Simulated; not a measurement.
All numbers below come from an electronic-structure code, DFT PBE, scalar-relativistic, plane waves, PAW. All cells share a 420 eV cutoff and Γ-centred k meshes spaced about 0.3 Å⁻¹ or finer (0.25 for metals, 2π included). No spin polarisation in the final relaxations.

Temperature and zero-point effects are left out. All come from trial cells, and lower structures may exist.

Question: These unrelaxed guesses for LaPt₂ are each relaxed within their symmetry. Order them by the energy at which they end, lowest first.
A.

Space group Pmmn:1 (No. 59). a = 4.788 Å, b = 5.828 Å, c = 5.435 Å, α = 90.00°, β = 90.00°, γ = 90.00°
```csv
atom,site,symmetry,x,y,z
La,2b,mm2,0.0000,0.5000,0.0451
Pt,2a,mm2,0.0000,0.0000,0.3282
Pt,2b,mm2,0.0000,0.5000,0.5654
```

B.

Space group P6mm (No. 183). a = 3.655 Å, b = 3.655 Å, c = 6.219 Å, α = 90.00°, β = 90.00°, γ = 120.00°
```json
{"atom": "La", "site": "1a", "symmetry": "6mm", "x": "0.0000", "y": "0.0000", "z": "0.2338"}
{"atom": "Pt", "site": "2b", "symmetry": "3m.", "x": "0.3333", "y": "0.6667", "z": "0.7658"}
```

C.

Space group Fd-3m:1 (No. 227). a = 7.747 Å, b = 7.747 Å, c = 7.747 Å, α = 90.00°, β = 90.00°, γ = 90.00°
| atom | site | symmetry | x | y | z |
| --- | --- | --- | --- | --- | --- |
| La | 8b | -43m | 0.0000 | 0.0000 | 0.5000 |
| Pt | 16c | .-3m | 0.1250 | 0.1250 | 0.1250 |

Answer: C (ends in Fd-3m, cubic Laves (C15) type, 0 meV/atom), B (ends in P6/mmm, AlB2 type, 89 meV/atom), A (ends in P4/nmm, Cu2Sb type, 163 meV/atom).

These runs have no spin–orbit coupling, which can matter for Pt. A magnetic state wasn't ruled out in cells without spin, among them P6/mmm. Cells relaxed within their symmetry can be saddle points. The Fd-3m cell has the structure into which a cell as deposited in COD relaxes. Some candidate types were left out of the draw beforehand, so a known form may be missing.

Time and hardware: 8 of the runs behind this (inputs of 3 to 6 atoms; 2 unconverged or failed) lasted 22 s to 2.9 min of wall time each (median 54 s), on one thread of AMD EPYC 7R43 (Zen 3). Launch command: `dft run input.yaml --threads 1 --pin off --max-ram 2560MiB --backend cpu --events-out ev --progress --plain --runs-dir out`. The hosts were shared, and the program was a development build.
